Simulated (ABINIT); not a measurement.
The system is HgF2.

```xyz
3
Lattice="0.0000 2.7700 2.7700 2.7700 0.0000 2.7700 2.7700 2.7700 0.0000" Properties=species:S:1:pos:R:3 pbc="T T T"
Hg    0.0000    0.0000    0.0000
F     4.1550    4.1550    4.1550
F     1.3850    1.3850    1.3850
```

Base run:

| Quantity | Value |
| --- | --- |
| Program | ABINIT 10.8.3 (patched build) |
| Functional | PBEsol |
| Potentials or basis | PseudoDojo NC SR PBEsol v0.4.1 standard |
| Cutoff | 1143 eV |
| k mesh | 8 × 8 × 8 |
| Occupations | fermi-dirac, width 0.05 eV |
| Spin | no spin polarisation |

Its results: band gap on the k mesh 0.80 eV, direct; pressure -0.4 GPa.

Question: The run is repeated on the same cell with these changes: functional from PBEsol to r2SCAN; potentials or basis from PseudoDojo NC SR PBEsol v0.4.1 standard to JTH PAW PBE v2.0; cutoff from 1143 eV to 762 eV; valence electrons from 34 to 26. What comes out?

Answer: Band gap on the k mesh 1.46 eV, direct; pressure -0.1 GPa.

Caveats: spin-orbit coupling is left out, which moves the levels of the heavy elements; the PAW data sets were made with another functional, which shifts forces and pressure a little (some runs).

Wall time of the runs with 3 atoms in the input: PBEsol band structure, 62 s; r2SCAN band structure, 2.2 min. They ran on 4 MPI ranks of Intel Xeon Platinum 8488C (Sapphire Rapids). Launch command: `mpirun --bind-to none -np 4 abinit run.abi > log 2>&1`. This isn't a like-for-like benchmark. The hosts were shared with other jobs, which can slow a run.
